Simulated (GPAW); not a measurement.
Mo3Pt: relaxation of cell and atoms with PBEsol+D3

Mo3Pt:

```xyz
4
Lattice="3.9740 0.0000 0.0000 0.0000 3.9740 0.0000 0.0000 0.0000 3.9740" Properties=species:S:1:pos:R:3 pbc="T T T"
Pt    0.0000    0.0000    0.0000
Mo    1.9870    1.9870    0.0000
Mo    1.9870    0.0000    1.9870
Mo    0.0000    1.9870    1.9870
```

The cell comes from a database or a generator and needn't be the stable form of this composition.

| Item | Value |
| --- | --- |
| Program | GPAW 26.7.0 |
| Task | relaxation of cell and atoms |
| Functional | PBEsol |
| Dispersion | D3 |
| Potentials or basis | PAW data sets generated in the run's folder for this functional |
| Cutoff | 600 eV |
| Basis | pw |
| k mesh | 7 × 7 × 7 |
| Occupations | fermi-dirac, width 0.05 eV |
| Spin | no spin polarisation |
| Maxiter | 150 |
| Optimizer | BFGS |
| Fmax | 0.02 eV/Å |
| Max steps | 60 |
| Convergence | density=1e-05 forces=0.0001 |

```json
{
 "Relaxed volume": "14.73 Å³/atom",
 "Relaxed cell": "a = 3.892 Å, b = 3.892 Å, c = 3.892 Å, α = 90.00°, β = 90.00°, γ = 90.00°",
 "Space group after relaxing (to 0.05 Å)": "Pm-3m (No. 221)",
 "Energy gained by relaxing": "51.4 meV/atom",
 "Ionic steps": "4",
 "Pressure after relaxing": "-0.1 GPa",
 "Band gap on the k mesh": "none (metal or under the smearing width)",
 "Dispersion energy per atom": "-0.496 eV"
}
```

The path:
```csv
step,energy change (eV),largest force (eV/Å),pressure (GPa),volume (Å³)
1,0.0000,0.0000,-16.33,62.76
2,-0.0953,0.0000,-12.36,61.69
3,-0.2046,0.0000,1.13,58.70
4,-0.2056,0.0000,-0.06,58.93
```

Final structure:
```
CELL_PARAMETERS angstrom
3.89151 0.00000 0.00000
0.00000 3.89151 0.00000
0.00000 0.00000 3.89151
ATOMIC_POSITIONS crystal
Pt 0.00000 0.00000 0.00000
Mo 0.50000 0.50000 0.00000
Mo 0.50000 0.00000 0.50000
Mo 0.00000 0.50000 0.50000
```

Levels at points of the mesh, in eV from the Fermi level:
```
           k point  band 26  band 27  band 28  band 29  band 30  band 31
(0.00, 0.00, 0.00)     0.33     0.33     3.04     3.04     3.04     3.32
```

It took 3 min on 1 thread of Arm Neoverse V1, on a shared host, peak memory 0.25 GiB.

Caveat: the real-space grid changes only in steps as the cell moves; pairwise dispersion overbinds metals, which lowers pressure and volume. The run has no spin-orbit coupling, so splittings on Pt are missing.
